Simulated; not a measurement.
# YHSe: short molecular dynamics at 1800 K

Level of theory: DFT PBE, scalar-relativistic, plane waves, PAW. The runs took a 420 eV cutoff, a shifted (0.0, 0.0, 0.5 steps) 3×3×2 mesh and Fermi–Dirac smearing (0.16 eV). The mesh is coarse. No spin polarisation.

18 atoms, starting at 1.06 times the perfect crystal's volume (space group P-6m2, the cell as given, not relaxed at this level); Nosé–Hoover thermostat at 1800 K, fixed cell; 27 steps of 2 fs. The run is short and not equilibrated. The time step is too long for these atoms, so the motion is inaccurate.

First frame:

```xyz
18
Lattice="0.0000 -6.7832 0.0000 -5.8744 3.3916 0.0000 0.0000 0.0000 -7.9847" Properties=species:S:1:pos:R:3 pbc="T T T"
Y    -1.9581   -3.3916   -3.9923
Y    -1.9581   -3.3916    0.0000
Y    -3.9163    0.0000   -3.9923
Y    -3.9163    0.0000    0.0000
Y     0.0000    0.0000   -3.9923
Y     0.0000    0.0000    0.0000
H    -1.9581   -1.1305   -3.9923
H    -1.9581   -1.1305    0.0000
H    -3.9163    2.2611   -3.9923
H    -3.9163    2.2611    0.0000
H     0.0000   -4.5221   -3.9923
H     0.0000   -4.5221    0.0000
Se    0.0000   -2.2611   -1.9962
Se    0.0000   -2.2611   -5.9885
Se   -1.9581    1.1305   -1.9962
Se   -1.9581    1.1305   -5.9885
Se   -3.9163   -2.2611   -1.9962
Se   -3.9163   -2.2611   -5.9885
```

```
Mean temperature over the second half                                                                                                                                                                         : 627 K
Mean pressure over the second half (kinetic part included)                                                                                                                                                    : -0.1 GPa
Mean potential energy above the perfect crystal (as given, at volume ratio 1; besides heat the difference comes from the volume, 6 % larger; its own run had another smearing, without effect beside its gap) : 163 meV/atom
Drift of the conserved energy over the run                                                                                                                                                                    : 2.5 meV/atom
Mean-square drift of H from first to last step (mean shift of all atoms removed)                                                                                                                              : 0.16 Å²
Mean-square drift of Se from first to last step (mean shift of all atoms removed)                                                                                                                             : 0.09 Å²
Mean-square drift of Y from first to last step (mean shift of all atoms removed)                                                                                                                              : 0.04 Å²
```

Pair distribution functions g(r), second half of the run, up to half the cell's height:

| r (Å) | H-Se | H-Y | Se-Y |
| --- | --- | --- | --- |
| 1.75 | 0.0 | 0.0 | 0.0 |
| 1.85 | 0.0 | 0.4 | 0.0 |
| 1.95 | 0.0 | 1.1 | 0.0 |
| 2.05 | 0.0 | 3.1 | 0.0 |
| 2.15 | 0.0 | 4.9 | 0.0 |
| 2.25 | 0.0 | 6.5 | 0.0 |
| 2.35 | 0.0 | 4.3 | 0.0 |
| 2.45 | 0.5 | 2.4 | 0.0 |
| 2.55 | 0.6 | 1.6 | 0.0 |
| 2.65 | 1.5 | 0.4 | 1.6 |
| 2.75 | 3.0 | 0.1 | 3.0 |
| 2.85 | 4.0 | 0.1 | 5.1 |

Along the run (potential energy from its first value; pressure with the kinetic part):

```
t (fs) T (K)  ΔE_pot (meV/atom) P (GPa)
   0.0   1800                0.0     -2.7
   2.0   1711               11.0     -2.6
   4.0   1481               40.1     -2.3
   6.0   1247               70.1     -2.1
   8.0   1163               80.3     -2.0
  10.0   1224               72.0     -2.2
  12.0   1318               60.3     -2.4
  14.0   1380               52.8     -2.3
  16.0   1395               51.2     -2.2
  18.0   1349               57.0     -1.8
  20.0   1228               72.1     -1.4
  22.0   1054               94.2     -0.9
  24.0    908              113.1     -0.6
  26.0    866              118.2     -0.5
  28.0    906              112.9     -0.7
  30.0    937              109.2     -0.9
  32.0    905              113.5     -1.0
  34.0    806              126.2     -0.9
  36.0    658              145.0     -0.6
  38.0    495              165.7     -0.2
  40.0    401              178.3      0.1
  42.0    452              172.0      0.2
  44.0    599              153.4      0.2
  46.0    711              140.0      0.1
  48.0    710              140.8      0.1
  50.0    588              156.7      0.3
  52.0    390              182.3      0.5
  54.0    217              204.7      0.6
```

Wall times with 18 atoms in the input: PBE single point, 3.4 s; PBE dynamics run, 1.9 min. They ran on 4 threads (processor not recorded). Launch command: `dft run input.yaml --threads 4 --pin off --max-ram 5120MiB --backend cpu --events-out ev --progress --plain --runs-dir out`. This isn't a like-for-like benchmark. The program was a development build.
